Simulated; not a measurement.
# What DFT gives for BaBiO$_{3}$

```yaml
crystal:
  lattice:
    - [3.10644, 3.09721, 4.37312]
    - [3.10644, -3.09721, 4.37312]
    - [3.14136, 3.09721, -4.37312]
  atoms:
    - { symbol: Ba, position: [0.24900, 0.50340, 0.25440] }
    - { symbol: Ba, position: [0.75100, 0.49660, 0.74560] }
    - { symbol: Bi, position: [0.00000, 0.00000, 0.00000] }
    - { symbol: Bi, position: [0.50000, 0.00000, 0.50000] }
    - { symbol: O, position: [0.26110, 0.06640, 0.80530] }
    - { symbol: O, position: [0.73890, 0.93360, 0.19470] }
    - { symbol: O, position: [0.22253, 0.00430, 0.29777] }
    - { symbol: O, position: [0.29347, 0.47970, 0.70223] }
    - { symbol: O, position: [0.77747, 0.99570, 0.70223] }
    - { symbol: O, position: [0.70653, 0.52030, 0.29777] }
```

Single point with PBE, no spin polarisation. Cutoff 420 eV, PAW datasets, 5×5×5 Γ-centred k mesh, fermi-dirac filling (width 0.1 eV).

(1) What does the stress say?

(2) Where is the largest force?

(3) Which orbitals make up the band edges?

(4) What is the formation energy?

(5) What is the band gap?

(6) Describe some of the short contacts.

Origin: a database entry at a rescaled volume. Caveats: no spin-orbit coupling, which can shift this gap by tenths of an eV; the mesh misses a band edge that the path finds.

## Answers

(1) The pressure is 1.1 GPa (compression positive), so with the atoms held at these fractions the cell would first expand.

(2) The largest is on O5 (and as large on other atoms): 0.35 eV/Å, components (0.16, 0.00, -0.31). It makes 164° with the line to a nearest neighbour, Bi4 at 2.13 Å, pointing away from it.

(3) Within 0.7 eV of the edges, the states project mainly on O p (76 %) and Bi s (17 %) below the gap and on O p (53 %), Bi s (24 %) and Bi p (15 %) above it.

(4) -1.80 eV an atom against the elements' usual phases (free molecules for gases, crystals otherwise, with no correction for O₂ or N₂), so it is bound against them; other compounds may still compete. Relaxing would lower it.

(5) The gap is 0.17 eV, indirect (the least direct gap found is 1.13 eV).

(6) Bi–O at 2.13 Å: least valence density 0.68 e/Å³ and ELF 0.28 there. Ba–O at 2.73 Å: least valence density 0.22 e/Å³ and ELF 0.12 there, a closed-shell (ionic or weak) contact. These are pseudo-fields; inside the PAW spheres they differ from the all-electron ones.

Timing: the run behind this (10 atoms in its input) took 39 s (wall time) on one thread (processor not recorded). The program was a development build.
